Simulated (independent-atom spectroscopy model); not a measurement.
Simulated for a thin foil from relativistic binary-encounter-Bethe cross sections with tabulated yields, Coster-Kronig feeding and branching; no absorption or detector response. Only a fixed set of main lines is modelled (Kα, Kβ; from Sc Lℓ, Lη, Lα, Lβ1-4,6,15, Lγ1-3; from Gd Mα and Mβ, which are rough), and Siegbahn partners within 80 eV are merged at their weighted mean. Lines under 0.5 % are left out. Conditions: 300 keV beam, spectrum up to 20 keV.

Q: Every element of the compound shows at least one peak. Which elements are present, and in what ratio?

```
energy (keV)  relative intensity
       1.902                 2.2
       1.996                0.65
       2.166                58.5
       2.257                21.0
       2.307               100.0
       2.329                 4.8
       2.367                 1.4
       2.462                0.52
       2.464                 6.2
       2.664                0.72
       3.045                0.66
       3.443                17.8
       3.663                 7.5
       3.734                 3.1
       3.905                 2.1
       4.132                0.91
       4.376                0.62
      16.521                10.4
      16.615                19.8
      18.617                 5.0
      18.952                0.74
```

In this model the signal per atom, relative to the largest, is 1.00 for the peak at 2.166, 0.855 for the peak at 2.307, 0.911 for the peak at 3.443.

A: Nb₃SnS₆. Assignments: 1.902 Nb Lℓ, 1.996 Nb Lη, 2.166 Nb Lα1,2, 2.257 Nb Lβ1, 2.307 S Kα1,2, 2.329 Nb Lβ3,4, 2.367 Nb Lβ2,15, 2.462 Nb Lγ1, 2.464 S Kβ1,3, 2.664 Nb Lγ2,3, 3.045 Sn Lℓ, 3.443 Sn Lα1,2, 3.663 Sn Lβ1, 3.734 Sn Lβ3,4, 3.905 Sn Lβ2,15, 4.132 Sn Lγ1, 4.376 Sn Lγ2,3, 16.521 Nb Kα2, 16.615 Nb Kα1, 18.617 Nb Kβ1,3, 18.952 Nb Kβ2. Intensity over signal per atom gives Nb 58.5/1.00 ≈ 58, S 100.0/0.855 ≈ 120, Sn 17.8/0.911 ≈ 19, in the ratio 3 : 6 : 1.
